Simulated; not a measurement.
**Relaxation of SnGe$_{2}$**

All numbers below come from an electronic-structure code, DFT PBEsol, scalar-relativistic, plane waves, PAW. Settings: 420 eV cutoff, 10×10×10 k-mesh, Gaussian smearing of 0.10 eV, no spin polarisation.

What was changed: 2 of 6 Ge sites taken by Sn, cell and atoms relaxed.

Command:

```bash
dft run input.yaml --threads 1 --pin off --max-ram 2560MiB --backend cpu --events-out ev --progress --plain --runs-dir out
```

Input:

```yaml
crystal:
  lattice:
    - [0.0, 2.9817402571, -2.9817402571]
    - [5.9634805143, 0.0, 0.0]
    - [-2.9817402571, -5.9634805143, -2.9817402571]
  atoms:
    - { symbol: Ge, position: [0.0, 0.5, 0.0] }
    - { symbol: Ge, position: [0.3333333333, 0.8333333333, 0.6666666667] }
    - { symbol: Ge, position: [0.6666666667, 0.1666666667, 0.3333333333] }
    - { symbol: Ge, position: [0.8333333333, 0.5833333333, 0.6666666667] }
    - { symbol: Sn, position: [0.1666666667, 0.9166666667, 0.3333333333] }
    - { symbol: Sn, position: [0.5, 0.25, 0.0] }
basis:
  ecutwfc: 420
kpoints:
  mp_grid: { grid: [10, 10, 10] }
hamiltonian:
  xc: pbesol
scf:
  occupations: { method: gaussian, width: 0.1 }
output:
  forces: true
  stress: true
  eigenvalues: true
relax:
  adjacent_minimum: "off"
  f_tol: 0.015
  max_steps: 60
  cell: { stress_tol: 0.15 }
```

F is the free energy. Steps run on the plane waves of an earlier cell, but the last one, and at times one on the way, on a freshly chosen basis, so a repeated geometry can differ a little in energy.

Steps:

| step | F − F(1) (eV) | largest force component (eV/Å) | V (Å³/atom) | P (GPa) |
| --- | --- | --- | --- | --- |
| 1 | 0.0000 | 1.228 | 26.510 | 0.81 |
| 2 | -0.1944 | 0.539 | 26.938 | -0.74 |
| 3 | -0.2251 | 0.040 | 26.697 | -0.22 |
| 4 | -0.2259 | 0.007 | 26.595 | -0.01 |
| 5 | -0.2259 | 0.007 | 26.595 | -0.01 |

Relaxed structure:

```xyz
6
Lattice="0.0000 2.9831 -2.9831 5.9834 0.0000 0.0000 -2.9917 -5.9615 -2.9783" Properties=species:S:1:pos:R:3 pbc="T T T"
Ge    3.0624    0.0699    0.0699
Ge    2.8537   -2.9799   -2.9799
Ge    0.0707   -0.0683   -3.0514
Ge    1.4925   -1.4884   -4.4715
Sn    4.4875   -1.5066   -1.5066
Sn    1.4958    1.5082   -1.4749
```

It takes space group Imm2 (No. 44, orthorhombic). Conventional cell: a = 4.219 Å, b = 12.643 Å, c = 5.983 Å, α = 90.00°, β = 90.00°, γ = 90.00°. Ge (site symmetry m) has 1 Ge at 2.46 Å and 3 Sn at 2.63 to 2.65 Å as nearest neighbours. Ge (site symmetry mm2) has 2 Ge at 2.51 Å and 2 Sn at 2.65 Å as nearest neighbours. Ge (site symmetry mm2) is surrounded by 4 Ge at 2.46 to 2.51 Å. Sn (site symmetry m) is surrounded by 4 Ge at 2.63 to 2.65 Å.

The run converged. Time: 3.2 min on 1 thread of AMD EPYC 9R45 96-Core Processor (Zen 5), with other jobs on the host, peak memory 1.2 GiB.